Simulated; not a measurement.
**LaP: a single-point run**

The task is a single-point run on LaP. The structure is shown as the input types it.

Program: an electronic-structure code. Level of theory: density functional or hybrid calculation with the settings of its input, plane waves (as first typed). These are calculated values, not measurements.

4 further runs of the same task are left out: 1 for a known fault of the program, 3 that didn't finish.

## (1) The system as given

It takes space group Fm-3m (No. 225, cubic). The conventional cell has a = 6.075 Å, b = 6.075 Å, c = 6.075 Å, α = 90.00°, β = 90.00°, γ = 90.00°. Around La (site symmetry m-3m) lie 6 P at 3.04 Å. P (site symmetry m-3m) is surrounded by 6 La at 3.04 Å.

Coordinates:

```
La P
1.0
     0.00000    3.03744    3.03744
     3.03744    0.00000    3.03744
     3.03744    3.03744    0.00000
La P
1 1
Direct
  0.00000 0.00000 0.00000
  0.50000 0.50000 0.50000
```

## (2) Input and run

The input, input.yaml:

```yaml
crystal:
  lattice:
    - [0.0, 3.0374387279, 3.0374387279]
    - [3.0374387279, 0.0, 3.0374387279]
    - [3.0374387279, 3.0374387279, 0.0]
  atoms:
    - { symbol: La, position: [0.0, 0.0, 0.0] }
    - { symbol: P, position: [0.5, 0.5, 0.5] }
kpoints:
  mp_grid: { grid: [4, 4, 4] }
hamiltonian:
  xc: hse06
scf:
  occupations: { method: fermi_dirac, width: 0.02 }
  n_extra_bands: 4
  exx: { max_outer_iter: 2 }
output:
  forces: true
  stress: true
  eigenvalues: true
```

The run is started by

```console
$ dft run input.yaml --threads 4 --pin off --max-ram 3686MiB --backend cpu --events-out ev --progress --plain --runs-dir out
```

**Question.** How will this run end, and is anything wrong with its input?

The run converged and reported no error, with warnings (stress exchange threshold loose, stress scf threshold loose). Its log warns: «output.stress: scf.convergence.dr2_threshold = 1e-7 eV (the SCF's general default) is looser than the 2e-10 eV advised for a printed stress (1e-10 eV for each atom of the ...»

Look at the input: scf.exx.max_outer_iter is 2. The risk: too low a cap on iterations. It still converged here, which does not make the setting sound.

To check: delete scf.exx.max_outer_iter (the default then holds).

Run times: two timed runs behind this (inputs of 2 atoms) needed 4.7 s of wall time each, on 4 threads (processor not recorded). For example: HSE06 single point, 4.7 s. The program was a development build.
